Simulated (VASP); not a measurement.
Wanted: the native input for a VASP 6.6.1 run.

```
Task                               : single point
Functional                         : HSE(alpha, omega)
Potentials or basis                : VASP PAW PBE potentials, release 64 (I, Ag)
Cutoff                             : 520 eV
k mesh                             : 4 × 4 × 4
Occupations                        : fermi-dirac, width 0.05 eV
Spin                               : no spin polarisation
Share of exact exchange            : 0.05
Grid for exact exchange (PRECFOCK) : Fast
Further INCAR settings             : ALGO = Normal; EDIFF = 1e-07
```

Crystal: AgI.

```xyz
2
Lattice="0.0000 3.2365 3.2365 3.2365 0.0000 3.2365 3.2365 3.2365 0.0000" Properties=species:S:1:pos:R:3 pbc="T T T"
I     4.8548    4.8548    4.8548
Ag    0.0000    0.0000    0.0000
```

Measurements of this composition are mostly on another form, of space group No. 229.

The input as run:

POSCAR

```
AgI
1.0
    0.0000000000      3.2365000000      3.2365000000
    3.2365000000      0.0000000000      3.2365000000
    3.2365000000      3.2365000000      0.0000000000
I Ag
1 1
Direct
    0.7500000000      0.7500000000      0.7500000000
    0.0000000000      0.0000000000      0.0000000000
```

INCAR.step1

```
PREC = Accurate
ENCUT = 520
EDIFF = 1E-5
ISMEAR = -1
SIGMA = 0.05
LREAL = F
LASPH = T
NELM = 80
ALGO = Normal
ISIF = 2
LWAVE = T
LCHARG = F
GGA = PE
```

INCAR.step2

```
PREC = Accurate
ENCUT = 520
EDIFF = 1E-7
ISMEAR = -1
SIGMA = 0.05
LREAL = F
LASPH = T
NELM = 80
ALGO = Normal
ISIF = 2
LWAVE = F
LCHARG = F
GGA = PE
LHFCALC = T
HFSCREEN = 0.2
AEXX = 0.05
PRECFOCK = Fast
ISTART = 1
```

KPOINTS

```
regular mesh
0
Gamma
  4 4 4
```

Potentials or basis: VASP PAW PBE potentials, release 64 (I, Ag).

The run is started by

```sh
$ cat potpaw_PBE.64/I/POTCAR potpaw_PBE.64/Ag/POTCAR > POTCAR
$ cp INCAR.step1 INCAR
$ mpirun -np 1 vasp_std > vasp.out
$ cp INCAR.step2 INCAR
$ mpirun -np 1 vasp_std > vasp.out
```

Results of the run:

* Pressure: 2.3 GPa
* Band gap on the k mesh: 1.56 eV, direct

Caveat: the k mesh is coarse (spacing up to 0.42 Å⁻¹), so the values aren't converged, least of all with exact exchange; the PAW data sets were made with another functional, which shifts forces and pressure a little; spin-orbit coupling is left out, which moves the levels of the heavy elements.

Run time: 2.9 min on 1 thread of Intel(R) Xeon(R) Platinum 8488C (Sapphire Rapids), with other jobs on the host, peak memory 0.3 GiB.
